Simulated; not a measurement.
Crystal: BaCo2As2.

```xyz
5
Lattice="-2.0010 2.0010 6.1956 2.0010 -2.0010 6.1956 2.0010 2.0010 -6.1956" Properties=species:S:1:pos:R:3 pbc="T T T"
Ba    0.0000    0.0000    0.0000
As    0.0000    0.0000    4.2492
As    0.0000    0.0000    8.1420
Co    2.0010    0.0000    3.0978
Co    0.0000    2.0010    3.0978
```

The cell is a database's computed one.

Base run:

```yaml
Program: an electronic-structure code
Functional: PBE
Potentials_or_basis: built-in PAW
Cutoff: "420 eV (not typed: the program's choice for these potentials)"
k_mesh: 9 × 9 × 9
Occupations: gaussian, width 0.011 eV
Spin: collinear spin, ferromagnetic start
Starting_moments: "[0.0, 0.0, 0.0, 2.0, 2.0] μB"
```

Its results: band gap on the k mesh none (metal or under the smearing width); pressure 1.2 GPa; net moment 1.08 μB per cell; site moments Ba +0.01; As -0.00; Co +0.53 μB; largest force 0.556 eV/Å.

Task: The run is repeated on the same cell with these changes: functional from PBE to LDA; occupations from gaussian, width 0.011 eV to fermi-dirac, width 0.05 eV. What comes out?

Result: Band gap on the k mesh none (metal or under the smearing width); pressure -6.2 GPa; net moment 1.04 μB per cell; site moments Ba +0.02; As +0.00; Co +0.49 μB; largest force 0.006 eV/Å.

Caveats: spin-orbit coupling is left out, which moves the levels of the heavy elements (some runs); the PAW data sets come from PBE, with cores solved anew for the run's functional, which leaves a small shift of forces and pressure (some runs).

Wall time of the runs with 5 atoms in the input: PBE single point, 12 s on 2 threads of AMD EPYC 9R45 (Zen 5); LDA band structure, 59 s on 2 threads of Intel Xeon Platinum 8375C (Ice Lake). Launch command: `dft run input.yaml --threads 2 --pin off --max-ram 5632MiB --backend cpu --events-out ev --progress --plain --runs-dir out`. Each time covers all that its run computed. The hosts were shared, so the times are rough. The program was a development build.
